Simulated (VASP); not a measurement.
# AlH3 (Pnnm) in VASP: further runs

The runs below take AlH3 through relaxation of the atoms, single point, with PBE.

Everything below comes from runs of VASP 6.6.1. Logs are shortened: lines on timing, memory, paths and dates and some standing lists are left out, and cuts for length are marked.

## (1) The undisturbed crystal

Symmetry: Pnnm, No. 58, orthorhombic system. The conventional cell has a = 5.381 Å, b = 7.356 Å, c = 5.775 Å, α = 90.00°, β = 90.00°, γ = 90.00°. Al (site symmetry 2/m) is surrounded by 6 H at 1.72 to 1.74 Å. Around Al (site symmetry m) lie 6 H at 1.68 to 1.76 Å. H (site symmetry 2/m) is surrounded by 2 Al at 1.68 Å. H (site symmetry 1) is surrounded by 2 Al at 1.72 to 1.73 Å. H (site symmetry m) is surrounded by 2 Al at 1.72 to 1.76 Å. H (site symmetry m) is surrounded by 2 Al at 1.70 to 1.74 Å.

The cell comes from a database or a generator and needn't be the stable form of this composition.

## (2) Relaxation of the atoms, PBE (ions relaxed at fixed cell)

The input, INCAR:

```
  ALGO = Fast
  EDIFF = 1E-7
  EDIFFG = -0.02
  ENCUT = 520
  GGA = PE
  IBRION = 2
  ISIF = 2
  ISMEAR = -1
  LASPH = True
  LCHARG = False
  LREAL = Auto
  LWAVE = False
  NELM = 100
  NSW = 80
  PREC = Accurate
  SIGMA = 0.02
```

The input, KPOINTS:

```
k-points
0
Gamma
  5 4 4
```

The input, POSCAR:

```
AlH3
1.0
    5.3806200000      0.0000000000      0.0000000000
    0.0000000000      7.3555300000      0.0000000000
    0.0000000000      0.0000000000      5.7750900000
Al H
6 18
Direct
    0.0000000000      0.0000000000      0.5000000000
    0.5000000000      0.5000000000      0.0000000000
    0.7874200000      0.0848600000      0.0000000000
    0.2125800000      0.9151400000      0.0000000000
    0.2874200000      0.4151400000      0.5000000000
    0.7125800000      0.5848600000      0.5000000000
    0.0000000000      0.5000000000      0.5000000000
    0.5000000000      0.0000000000      0.0000000000
    0.7622000000      0.0777000000      0.3088000000
    0.2378000000      0.9223000000      0.3088000000
    0.2622000000      0.4223000000      0.1912000000
    0.7378000000      0.5777000000      0.1912000000
    0.2378000000      0.9223000000      0.6912000000
    0.7622000000      0.0777000000      0.6912000000
    0.7378000000      0.5777000000      0.8088000000
    0.2622000000      0.4223000000      0.8088000000
    0.0936000000      0.1302000000      0.0000000000
    0.9064000000      0.8698000000      0.0000000000
    0.5936000000      0.3698000000      0.5000000000
    0.4064000000      0.6302000000      0.5000000000
    0.6250000000      0.2775000000      0.0000000000
    0.3750000000      0.7225000000      0.0000000000
    0.1250000000      0.2225000000      0.5000000000
    0.8750000000      0.7775000000      0.5000000000
```

Potentials or basis: VASP PAW PBE potentials, release 64 (Al, H).

Run with:

```sh
> cat potpaw_PBE.64/Al/POTCAR potpaw_PBE.64/H/POTCAR > POTCAR
> mpirun -np 1 vasp_std > vasp.out
```

OUTCAR:

```text
EDIFF = 1E-7
   EDIFFG = -0.02
   ENCUT = 520
   GGA = PE
   IBRION = 2
   ISIF = 2
   ISMEAR = -1
   LASPH = True
   LREAL = Auto
   NELM = 100
   NSW = 80
   PREC = Accurate

 ion  position               nearest neighbor table
   1  0.000  0.000  0.500-  23 1.77  24 1.77  13 1.78  14 1.78   9 1.78  10 1.78   3 3.17   4 3.17
                             3 3.17   4 3.17
   2  0.500  0.500  0.000-  21 1.77  22 1.77  15 1.78  16 1.78  11 1.78  12 1.78   5 3.17   6 3.17
                             5 3.17   6 3.17
   3  0.787  0.085  0.000-  21 1.66   8 1.67  17 1.68  18 1.71  14 1.79   9 1.79   4 2.61   1 3.17
                             1 3.17   4 3.34
   4  0.213  0.915  0.000-  22 1.66   8 1.67  18 1.68  17 1.71  13 1.79  10 1.79   3 2.61   1 3.17
                             1 3.17   3 3.34
   5  0.287  0.415  0.500-  23 1.66   7 1.67  19 1.68  20 1.71  16 1.79  11 1.79   6 2.61   2 3.17
                             2 3.17   6 3.34
   6  0.713  0.585  0.500-  24 1.66   7 1.67  20 1.68  19 1.71  15 1.79  12 1.79   5 2.61   2 3.17
                             2 3.17   5 3.34
   7  0.000  0.500  0.500-   5 1.67   6 1.67
   8  0.500  0.000  0.000-   3 1.67   4 1.67
   9  0.762  0.078  0.309-   1 1.78   3 1.79
  10  0.238  0.922  0.309-   1 1.78   4 1.79
  11  0.262  0.422  0.191-   2 1.78   5 1.79
  12  0.738  0.578  0.191-   2 1.78   6 1.79
[... 10 lines left out ...]
  23  0.125  0.222  0.500-   5 1.66   1 1.77
  24  0.875  0.778  0.500-   6 1.66   1 1.77

  LATTYP: Found a simple orthorhombic cell.
 ALAT       =     5.3806200000
 B/A-ratio  =     1.0733131126
 C/A-ratio  =     1.3670413447

  Lattice vectors:

 A1 = (  -5.3806200000,   0.0000000000,   0.0000000000)
 A2 = (   0.0000000000,   0.0000000000,   5.7750900000)
 A3 = (   0.0000000000,   7.3555300000,   0.0000000000)

Analysis of symmetry for initial positions (statically):
=====================================================================
 Subroutine PRICEL returns:
 Original cell was already a primitive cell.

 Routine SETGRP: Setting up the symmetry group for a
 simple orthorhombic supercell.

 Subroutine GETGRP returns: Found  8 space group operations
 (whereof  4 operations were pure point group operations)
 out of a pool of  8 trial point group operations.

The static configuration has the point symmetry C_2h.
 The point group associated with its full space group is D_2h.

Analysis of symmetry for dynamics (positions and initial velocities):
=====================================================================
 Subroutine PRICEL returns:
 Original cell was already a primitive cell.

 Routine SETGRP: Setting up the symmetry group for a
 simple orthorhombic supercell.

 Subroutine GETGRP returns: Found  8 space group operations
 (whereof  4 operations were pure point group operations)
 out of a pool of  8 trial point group operations.

The dynamic configuration has the point symmetry C_2h.
 The point group associated with its full space group is D_2h.

 Subroutine INISYM returns: Found  8 space group operations
 (whereof  4 operations are pure point group operations),
 and found     1 'primitive' translations

----------------------------------------------------------------------------------------

                                     Primitive cell

  volume of cell :     228.5625

  direct lattice vectors                    reciprocal lattice vectors
     5.380620000  0.000000000  0.000000000     0.185852188  0.000000000  0.000000000
     0.000000000  7.355530000  0.000000000     0.000000000  0.135952134  0.000000000
     0.000000000  0.000000000  5.775090000     0.000000000  0.000000000  0.173157475

  length of vectors
     5.380620000  7.355530000  5.775090000     0.185852188  0.135952134  0.173157475

  position of ions in fractional coordinates (direct lattice)
     0.000000000  0.000000000  0.500000000
     0.500000000  0.500000000  0.000000000
     0.787420000  0.084860000  0.000000000
     0.212580000  0.915140000  0.000000000
     0.287420000  0.415140000  0.500000000
     0.712580000  0.584860000  0.500000000
[... 16 lines left out ...]
     0.125000000  0.222500000  0.500000000
     0.875000000  0.777500000  0.500000000

  ion indices of the primitive-cell ions
   primitive index   ion index
                 1           1
                 2           2
                 3           3
                 4           4
                 5           5
                 6           6
[... 16 lines left out ...]
                23          23
                24          24

----------------------------------------------------------------------------------------

 KPOINTS: k-points

Automatic generation of k-mesh.
 Grid dimensions read from file:
 generate k-points for:    5    4    4

 Generating k-lattice:

  Cartesian coordinates                     Fractional coordinates (reciprocal lattice)
     0.037170438  0.000000000  0.000000000     0.200000000  0.000000000  0.000000000
[... 56 lines left out ...]
   NUPDOWN=      -1.0000    fix difference up-down
   EMIN   =  10.00;   EMAX   =-10.00  energy-range for DOS
   EFERMI =   0.00;   METHOD = LEGACY
   ISMEAR =    -1;   SIGMA  =   0.02  broadening in eV -4-tet -1-fermi 0-gaus
   EFERMI_NEDOS =   21; number of points for ismear=-14 and -15
   IALGO  =     68    algorithm
   IMIX   =      4    mixing-type and parameters
     AMIX     =   0.40;   BMIX     =  1.00
     AMIX_MAG =   1.60;   BMIX_MAG =  1.00
  volume/ion in A,a.u.               =       9.52        64.27
  Fermi-wavevector in a.u.,A,eV,Ry     =   0.884112  1.670730 10.635050  0.781654
  Thomas-Fermi vector in A             =   2.004968
   LORBIT       =      0    0 simple, 1 ext, 2 COOP (PROOUT), +10 PAW based schemes
   GGA     = PE    functional components
   LHFCALC =     F    Hartree Fock is set to
   AEXX    =    0.0000 exact exchange contribution
   IVDW    =     0    specifies the selected vdW correction
   LEPSILON=     F    determine dielectric tensor
   LRPA    =     F    only Hartree local field effects (RPA)
 conjugate gradient relaxation of ions
 non-spin polarized calculation
 RMM-DIIS sequential band-by-band and
  energy-cutoff  :      520.00
  volume of cell :      228.56
 maximum number of plane-waves:      6174
   NGX = 21   NGY = 27   NGZ = 21

--------------------------------------- Ionic step        1  -------------------------------------------

 number of electron      35.9999993 magnetization

 Free energy of the ion-electron system (eV)
  ---------------------------------------------------
  ext. energy  EPLUGINS =         0.00000000
  ---------------------------------------------------
  free energy    TOTEN  =       -82.51497982 eV

  energy without entropy =      -82.51497982  energy(sigma->0) =      -82.51497982

------------------------ aborting loop because EDIFF is reached ----------------------------------------

  FORCE on cell =-STRESS in cart. coord.  units (eV):
  Direction    XX          YY          ZZ          XY          YZ          ZX
  --------------------------------------------------------------------------------------
  -------------------------------------------------------------------------------------
  Total       -1.8904504      5.6762620     -3.8105140     -0.0000000      0.0000000      0.0000000
  in kB      -13.2516763     39.7894524    -26.7109351     -0.0000000      0.0000000      0.0000000
  external PRESSURE =      -0.0577196 kB  Pullay stress =       0.0000000 kB
[... 155 lines left out ...]
  FREE ENERGIE OF THE ION-ELECTRON SYSTEM (eV)
  ---------------------------------------------------
  free  energy   TOTEN  =       -82.9762268566 eV

  energy  without entropy=      -82.9762268566  energy(sigma->0) =      -82.97622686

[... ionic steps 4 to 19 ...]

--------------------------------------- Ionic step       20  -------------------------------------------

 number of electron      35.9999996 magnetization

------------------------ aborting loop because EDIFF is reached ----------------------------------------

  FORCE on cell =-STRESS in cart. coord.  units (eV):
  Direction    XX          YY          ZZ          XY          YZ          ZX
  --------------------------------------------------------------------------------------
  -------------------------------------------------------------------------------------
  Total        1.9921593      1.5030131      0.8779653     -0.0000000      0.0000000      0.0000000
  in kB       13.9646354     10.5358192      6.1543599     -0.0000000      0.0000000      0.0000000
  external PRESSURE =      10.2182715 kB  Pullay stress =       0.0000000 kB
[... 101 lines left out ...]
  energy  without entropy=      -83.3715710842  energy(sigma->0) =      -83.37157108

--------------------------------------- Ionic step       22  -------------------------------------------

 number of electron      35.9999995 magnetization

 Free energy of the ion-electron system (eV)
  ---------------------------------------------------
  ext. energy  EPLUGINS =         0.00000000
  ---------------------------------------------------
  free energy    TOTEN  =       -83.37186990 eV

  energy without entropy =      -83.37186990  energy(sigma->0) =      -83.37186990

 E-fermi :   0.8500     XC(G=0):  -8.1037

 val. band max:        0.4162602833   @ k =   0.4000   0.0000   0.0000
 cond. band min:       3.7382750571   @ k =   0.2000   0.0000   0.0000
 fundamental gap:      3.3220147738
 Fermi energy:         0.8499545184

 k-point     1 :       0.0000    0.0000    0.0000
  band No.  band energies     occupation
      1      -8.3350      2.00000
      2      -7.1091      2.00000
      3      -4.9633      2.00000
      4      -4.8360      2.00000
      5      -4.3292      2.00000
      6      -3.7269      2.00000
[... 781 lines left out ...]
     29       7.3419      0.00000
     30       7.4551      0.00000

 [... further k-points ...]

 [bands above 30 left out]

------------------------ aborting loop because EDIFF is reached ----------------------------------------

  FORCE on cell =-STRESS in cart. coord.  units (eV):
  Direction    XX          YY          ZZ          XY          YZ          ZX
  --------------------------------------------------------------------------------------
  -------------------------------------------------------------------------------------
  Total        2.0007327      1.5825549      0.8885798     -0.0000000      0.0000000      0.0000000
  in kB       14.0247329     11.0933910      6.2287651     -0.0000000      0.0000000      0.0000000
  external PRESSURE =      10.4489630 kB  Pullay stress =       0.0000000 kB
[... 39 lines left out ...]
  FREE ENERGIE OF THE ION-ELECTRON SYSTEM (eV)
  ---------------------------------------------------
  free  energy   TOTEN  =       -83.3718698996 eV

  energy  without entropy=      -83.3718698996  energy(sigma->0) =      -83.37186990

 reached required accuracy - stopping structural energy minimisation
```

It took 1.6 h on 1 thread of AMD EPYC 7R43 (Zen 3), shared host; peak memory 0.42 GiB.

What came out:

```
Free energy                  : -83.3719 eV
Energy gained by relaxing    : 35.7 meV/atom
Ionic steps                  : 22
Pressure after relaxing      : 1.0 GPa
Largest force after relaxing : 0.013 eV/Å
Band gap on the k mesh       : 3.32 eV, indirect (least direct gap 3.48 eV)
```

Forces on the atoms (eV/Å):
```
Al   0.000  0.000  0.000
Al   0.000  0.000  0.000
Al  -0.002  0.013  0.000
Al   0.002 -0.013  0.000
Al  -0.002 -0.013  0.000
Al   0.002  0.013  0.000
H    0.000  0.000  0.000
H    0.000  0.000  0.000
H    0.005 -0.003  0.001
H   -0.005  0.003  0.001
H    0.005  0.003 -0.001
H   -0.005 -0.003 -0.001
H   -0.005  0.003 -0.001
H    0.005 -0.003 -0.001
H   -0.005 -0.003  0.001
H    0.005  0.003  0.001
H    0.008 -0.006  0.000
H   -0.008  0.006  0.000
H    0.008  0.006  0.000
H   -0.008 -0.006  0.000
H    0.001  0.000  0.000
H   -0.001  0.000  0.000
H    0.001  0.000  0.000
H   -0.001  0.000  0.000
```

Stress tensor (GPa, compression positive):
```
1.40 0.00 0.00
0.00 1.11 0.00
0.00 0.00 0.62
```

The path:
| step | energy change (eV) | largest force (eV/Å) | pressure (GPa) |
| --- | --- | --- | --- |
| 1 | 0.0000 | 0.7547 | -0.01 |
| 2 | -0.3406 | 0.4939 | -0.09 |
| 3 | -0.4612 | 0.8511 | -0.02 |
| 4 | -0.6340 | 0.4149 | 0.49 |
| 5 | -0.6559 | 0.4989 | 0.81 |
| 6 | -0.7226 | 0.2428 | 1.10 |
| 7 | -0.7338 | 0.1899 | 1.30 |
| 8 | -0.7616 | 0.1598 | 1.44 |
| 9 | -0.7784 | 0.1424 | 1.69 |
| 10 | -0.7982 | 0.1333 | 1.72 |
| 11 | -0.8052 | 0.3111 | 1.76 |
| 12 | -0.8164 | 0.2205 | 1.67 |
| 13 | -0.8319 | 0.1672 | 1.37 |
| 14 | -0.8400 | 0.0897 | 1.27 |
| 15 | -0.8462 | 0.0678 | 1.09 |
| 16 | -0.8493 | 0.0570 | 1.05 |
| 17 | -0.8517 | 0.0772 | 1.00 |
| 18 | -0.8542 | 0.0462 | 0.98 |
| 19 | -0.8550 | 0.0838 | 0.96 |
| 20 | -0.8566 | 0.0269 | 1.02 |
| 21 | -0.8566 | 0.0267 | 1.02 |
| 22 | -0.8569 | 0.0128 | 1.04 |

Final structure:
```yaml
crystal:
  lattice:
    - [5.38062, 0.00000, 0.00000]
    - [0.00000, 7.35553, 0.00000]
    - [0.00000, 0.00000, 5.77509]
  atoms:
    - { symbol: Al, position: [0.00000, 0.00000, 0.50000] }
    - { symbol: Al, position: [0.50000, 0.50000, 0.00000] }
    - { symbol: Al, position: [0.78878, 0.08614, 0.00000] }
    - { symbol: Al, position: [0.21122, 0.91386, 0.00000] }
    - { symbol: Al, position: [0.28878, 0.41386, 0.50000] }
    - { symbol: Al, position: [0.71122, 0.58614, 0.50000] }
    - { symbol: H, position: [0.00000, 0.50000, 0.50000] }
    - { symbol: H, position: [0.50000, 0.00000, 0.00000] }
    - { symbol: H, position: [0.79624, 0.08580, 0.29884] }
    - { symbol: H, position: [0.20376, 0.91420, 0.29884] }
    - { symbol: H, position: [0.29624, 0.41420, 0.20116] }
    - { symbol: H, position: [0.70376, 0.58580, 0.20116] }
    - { symbol: H, position: [0.20376, 0.91420, 0.70116] }
    - { symbol: H, position: [0.79624, 0.08580, 0.70116] }
    - { symbol: H, position: [0.70376, 0.58580, 0.79884] }
    - { symbol: H, position: [0.29624, 0.41420, 0.79884] }
    - { symbol: H, position: [0.10052, 0.13955, 0.00000] }
    - { symbol: H, position: [0.89948, 0.86045, 0.00000] }
    - { symbol: H, position: [0.60052, 0.36045, 0.50000] }
    - { symbol: H, position: [0.39948, 0.63955, 0.50000] }
    - { symbol: H, position: [0.67771, 0.30227, 0.00000] }
    - { symbol: H, position: [0.32229, 0.69773, 0.00000] }
    - { symbol: H, position: [0.17771, 0.19773, 0.50000] }
    - { symbol: H, position: [0.82229, 0.80227, 0.50000] }
```

Caveat: an odd mesh through Γ misses points on the zone boundary, where band edges often lie.

## (3) Single point, PBE (ions relaxed at fixed cell)

The input, INCAR:

```
ALGO     = Fast           # electronic algorithm
EDIFF    = 1E-6           # SCF threshold, eV
ENCUT    = 520            # plane-wave cutoff, eV
GGA      = PE             # functional
ISIF     = 2              # what is computed and relaxed
ISMEAR   = -1             # smearing method
LASPH    = T              # aspherical terms in the spheres
LCHARG   = T              # write CHGCAR
LELF     = T              # ELF
LREAL    = Auto         
LVHAR    = T            
LWAVE    = F              # write WAVECAR
NBANDS   = 36             # bands
NELM     = 60             # most SCF steps
PREC     = Accurate       # precision mode
SIGMA    = 0.02           # smearing width, eV
```

KPOINTS is that of step 2.

The input, POSCAR:

```
AlH3
1.0
    5.3806200000      0.0000000000      0.0000000000
    0.0000000000      7.3555300000      0.0000000000
    0.0000000000      0.0000000000      5.7750900000
Al H
6 18
Direct
    0.0000000000      0.0000000000      0.5000000000
    0.5000000000      0.5000000000      0.0000000000
    0.7889081082      0.0864852528      0.0000000000
    0.2110918918      0.9135147472      0.0000000000
    0.2889081082      0.4135147472      0.5000000000
    0.7110918918      0.5864852528      0.5000000000
    0.0000000000      0.5000000000      0.5000000000
    0.5000000000      0.0000000000      0.0000000000
    0.7965607094      0.0861150574      0.2987747344
    0.2034392906      0.9138849426      0.2987747344
    0.2965607094      0.4138849426      0.2012252656
    0.7034392906      0.5861150574      0.2012252656
    0.2034392906      0.9138849426      0.7012252656
    0.7965607094      0.0861150574      0.7012252656
    0.7034392906      0.5861150574      0.7987747344
    0.2965607094      0.4138849426      0.7987747344
    0.1009115312      0.1393933664      0.0000000000
    0.8990884688      0.8606066336      0.0000000000
    0.6009115312      0.3606066336      0.5000000000
    0.3990884688      0.6393933664      0.5000000000
    0.6787442664      0.3024985239      0.0000000000
    0.3212557336      0.6975014761      0.0000000000
    0.1787442664      0.1975014761      0.5000000000
    0.8212557336      0.8024985239      0.5000000000
```

Potentials or basis: VASP PAW PBE potentials, release 64 (Al, H).

Run with:

```sh
> cat potpaw_PBE.64/Al/POTCAR potpaw_PBE.64/H/POTCAR > POTCAR
> mpirun -np 1 vasp_std > vasp.out
```

Run time: 11 min. Hardware: 1 thread of AMD EPYC 7R43 (Zen 3), shared host; peak memory 0.35 GiB.

It converged, with:

| Property | Result |
| --- | --- |
| Free energy | -83.3719 eV |
| Pressure | 1.0 GPa |
| Largest force | 0.021 eV/Å |
| Band gap on the k mesh | 3.32 eV, indirect (least direct gap 3.47 eV) |

Forces in eV/Å, atoms in the order of the input:
```
Al   0.000  0.000  0.000
Al   0.000  0.000  0.000
Al   0.004 -0.011  0.000
Al  -0.004  0.011  0.000
Al   0.004  0.011  0.000
Al  -0.004 -0.011  0.000
H    0.000  0.000  0.000
H    0.000  0.000  0.000
H    0.005 -0.004  0.008
H   -0.005  0.004  0.008
H    0.005  0.004 -0.008
H   -0.005 -0.004 -0.008
H   -0.005  0.004 -0.008
H    0.005 -0.004 -0.008
H   -0.005 -0.004  0.008
H    0.005  0.004  0.008
H    0.004 -0.006  0.000
H   -0.004  0.006  0.000
H    0.004  0.006  0.000
H   -0.004 -0.006  0.000
H   -0.011  0.017  0.000
H    0.011 -0.017  0.000
H   -0.011 -0.017  0.000
H    0.011  0.017  0.000
```

Stress tensor (GPa, compression positive):
```
1.34 0.00 0.00
0.00 1.11 0.00
0.00 0.00 0.65
```

Levels at points of the mesh, in eV from the valence-band top:
```csv
k point,band 15,band 16,band 17,band 18,band 19,band 20,band 21,band 22
"(0.00, 0.00, 0.00)",-1.63,-1.59,-1.30,-0.48,3.64,3.65,4.27,5.36
"(0.00, 0.50, 0.00)",-1.59,-1.59,-0.86,-0.86,3.43,3.43,4.99,4.99
"(0.00, 0.00, 0.50)",-1.12,-1.12,-1.02,-1.02,3.71,3.71,5.11,5.11
"(0.00, 0.50, 0.50)",-1.07,-1.07,-0.77,-0.77,4.05,4.05,5.04,5.04
```

Caveat: an odd mesh through Γ misses points on the zone boundary, where band edges often lie.
